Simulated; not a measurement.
# Bands of YS

```
Y S
1.0
     0.00000    2.76250    2.76250
     2.76250    0.00000    2.76250
     2.76250    2.76250    0.00000
Y S
1 1
Cartesian
  2.7625 2.7625 2.7625
  0.0000 0.0000 0.0000
```

Atoms are numbered in the order listed.

Conventional cell: a = 5.525 Å, b = 5.525 Å, c = 5.525 Å, α = 90.00°, β = 90.00°, γ = 90.00°. Y (atom 1) is surrounded by 6 S at 2.76 Å. S (atom 2) is surrounded by 6 Y at 2.76 Å.

The cell is the one relaxed in the Materials Project (mp-1534), not relaxed further here; entries there can be hypothetical.

Spin polarisation is left out, and whether a magnetic state lies lower isn't shown here.

The calculation used DFT, LDA, all-electron LAPW, scalar-relativistic.

Settings: a Γ-centred 10×10×10 k mesh, Fermi–Dirac smearing of 0.03 eV, basis error target 0.25 meV/atom, no spin polarisation.

Points in fractions of the reciprocal vectors of this cell: Γ (0, 0, 0), X (0.5, 0, 0.5), U (0.625, 0.25, 0.625), K (0.375, 0.375, 0.75), L (0.5, 0.5, 0.5), W (0.5, 0.25, 0.75). The path joins them by straight lines in the order Γ–X–U–K–Γ–L–W–X; legs that retrace an earlier one aren't tabulated. Energies are in eV from the Fermi level.

Metal or insulator at this level of theory?

No gap opens: metallic or semimetallic.

Tabulate bands 18 to 23, counted from the lowest band of the run, along the path.


```csv
k (1/Å),point,band 18,band 19,band 20,band 21,band 22,band 23
0.00,Γ,-3.39,-3.39,-3.39,-0.22,-0.22,-0.22
0.28,,-4.64,-3.65,-3.65,-0.66,0.56,0.56
0.57,,-5.82,-3.97,-3.97,-1.47,1.15,1.81
0.85,,-5.82,-4.08,-4.08,-2.09,1.60,2.72
1.14,X,-5.49,-4.09,-4.09,-2.32,1.81,2.98
1.24,,-5.48,-4.26,-4.14,-2.15,1.94,3.10
1.34,,-5.46,-4.65,-4.29,-1.75,2.29,3.37
1.44,,-5.42,-5.10,-4.48,-1.23,2.82,3.19
1.54,U,-5.55,-5.36,-4.68,-0.61,2.85,3.00
1.71,,-5.75,-5.28,-4.86,-0.03,1.95,3.12
1.89,,-5.83,-5.17,-5.01,0.86,0.93,3.09
2.06,,-5.75,-5.28,-4.86,-0.03,1.95,3.12
2.24,K,-5.55,-5.36,-4.68,-0.61,2.85,3.00
2.54,,-6.36,-5.07,-5.04,1.66,1.67,1.88
2.84,,-5.96,-4.86,-4.45,0.60,0.79,1.54
3.14,,-4.55,-4.06,-3.74,-0.04,0.04,0.51
3.44,Γ,-3.39,-3.39,-3.39,-0.22,-0.22,-0.22
3.69,,-4.20,-3.80,-3.80,-0.06,0.08,0.08
3.93,,-5.56,-4.50,-4.50,0.27,0.85,0.85
4.18,,-6.64,-5.02,-5.02,1.01,1.95,1.95
4.43,L,-7.05,-5.20,-5.20,1.97,2.57,2.67
4.63,,-6.88,-5.20,-5.15,1.53,2.18,2.76
4.83,,-6.42,-5.18,-5.03,1.09,1.44,3.07
5.03,,-5.83,-5.17,-5.01,0.86,0.93,3.09
5.23,W,-5.41,-5.17,-5.17,0.79,0.79,2.64
5.37,,-5.33,-5.25,-4.94,-0.28,1.88,2.54
5.52,,-5.42,-4.82,-4.62,-1.24,2.31,2.83
5.66,,-5.47,-4.32,-4.28,-1.99,2.01,3.23
5.80,X,-5.49,-4.09,-4.09,-2.32,1.81,2.98
```

The run behind this (2 atoms in its input) took 15 s of wall time on one thread (processor not recorded). The program was a development build.
